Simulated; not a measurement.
A crystal relaxed with r2SCAN+rVV10 has space group P4_2/nmc:1 (No. 137) and a = 3.478 Å, c = 10.985 Å.

```
atom  site       x       y       z
  Ge    2b  0.0000  0.0000  0.5000
  Xx    4d  0.0000  0.5000  0.8719
```

The r2SCAN gap is indirect, 1.53 eV (Γ–X (0.82 of the way from Γ) to Γ), below the direct gap of 1.75 eV at Γ. The HSE06 gap is indirect, 2.27 eV (Γ–X (0.82 of the way from Γ) to Γ), below the direct gap of 2.45 eV at Γ. PBE gives an indirect gap of 1.13 eV, from Γ–X (0.80 of the way from Γ) to Γ; the least direct gap is 1.34 eV at Γ. Meshes: r2SCAN 8×8×2, HSE06 4×4×2, PBE 8×8×2. r2SCAN's ε∞ is 6.0 along x and y, 4.9 along z.

Q: Which element is Xx?
A. Te
B. Se
C. S
D. O

A: C. Xx is S: a 6-atom cell of GeS2 (P4_2/nmc) from a materials database. Around Ge lie 4 S at 2.24 Å; around S lie 2 Ge at 2.24 Å.

No spin polarisation and no zero-point or thermal motion.

The runs are scalar-relativistic, without spin-orbit coupling.

Where an edge lies off the special points, it is a point of the mesh or the k point where a search put PBE's edge or least direct gap, reused for the other functionals, whose own edges may lie a little apart; PBE's own value is read along its path and can be a few hundredths of an eV high.

The meshes of the hybrids are coarse, so their gaps aren't converged to the digits shown.

Timing: 8 timed runs behind this (inputs of 6 atoms) took 2.9 s to 1.9 min of wall time each (median 22 s), on 4 threads of Arm Neoverse V1. Of these: PBE band structure, 4.3 s; r2SCAN single point, 6.6 s; r2SCAN+rVV10 relaxation, 36 s; HSE06 single point, 48 s. The times give a sense of scale, and aren't a controlled comparison. The hosts were shared, and the program was a development build.
